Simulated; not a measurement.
The cell is ZrO2 (Pnma) from a database of computed structures; cell and atoms were relaxed with r2SCAN. Space group Pnma (No. 62), orthorhombic; a = 5.822 Å, b = 5.383 Å, c = 4.983 Å in the conventional setting, 13.01 Å³ an atom. Around Zr lie 6 O at 2.09–2.12 Å; around O lie 3 Zr at 2.09–2.12 Å.

```cif
data_structure
_symmetry_space_group_name_H-M 'Pnma'
_symmetry_Int_Tables_number 62
_cell_length_a 5.8217
_cell_length_b 5.3832
_cell_length_c 4.9830
_cell_angle_alpha 90.000
_cell_angle_beta 90.000
_cell_angle_gamma 90.000
_cell_volume 156.17
loop_
_atom_site_label
_atom_site_type_symbol
_atom_site_symmetry_multiplicity
_atom_site_Wyckoff_symbol
_atom_site_fract_x
_atom_site_fract_y
_atom_site_fract_z
_atom_site_occupancy
Zr1 Zr 4 c 0.85609 0.25000 0.41758 1
O1 O 8 d 0.61673 0.01328 0.22326 1
```

3 runs of a plane-wave code on this cell differ in the functional (and in the settings that go with it). Levels are in eV from each run's valence top; v1 is the last filled band, c1 the first empty one.

Run A, mean stress 0.0 GPa (compression positive):
```tsv
point	v2	v1	c1	c2
Γ	-0.09	-0.07	4.22	5.01
X	-0.29	-0.29	4.40	4.40
S	-0.95	-0.95	5.20	5.20
Y	-0.73	-0.73	5.30	5.30
```

Run B, mean stress -2.0 GPa (compression positive):
```tsv
point	v2	v1	c1	c2
Γ	-0.09	-0.06	6.08	6.89
X	-0.29	-0.29	6.27	6.27
S	-0.99	-0.99	7.13	7.13
Y	-0.76	-0.76	7.26	7.26
```

Run C, mean stress -2.1 GPa (compression positive):
```tsv
point	v2	v1	c1	c2
Γ	-0.09	-0.06	5.31	6.12
X	-0.29	-0.29	5.50	5.50
S	-0.99	-0.99	6.36	6.36
Y	-0.76	-0.76	6.48	6.48
```

**Question.** Match the runs to r2SCAN, HSE06, PBE0.

**Answer.** A is r2SCAN, B is PBE0, C is HSE06. In order of the gap: r2SCAN 4.08, HSE06 5.18, PBE0 5.94 eV. The stress vanishes for r2SCAN, which relaxed the cell.

Calculated for a static, non-magnetic cell.

The runs are scalar-relativistic, without spin-orbit coupling.

The program warns that its thresholds are loose for a hybrid's stress.

The meshes of the hybrids are coarse, so their gaps aren't converged to the digits shown.

Wall times with 12 atoms in the input: r2SCAN single point, 8.7 s; PBE band structure, 11 s; r2SCAN relaxation, 23 s; PBE relaxation, 25 s; PBE0 single point, 98 s; HSE06 single point, 1.9 min. They ran on one NVIDIA H100 GPU, with 2 threads of AMD EPYC 7R13 (Zen 3). This isn't a like-for-like benchmark. The hosts were shared, so the times are rough. The program was a development build.
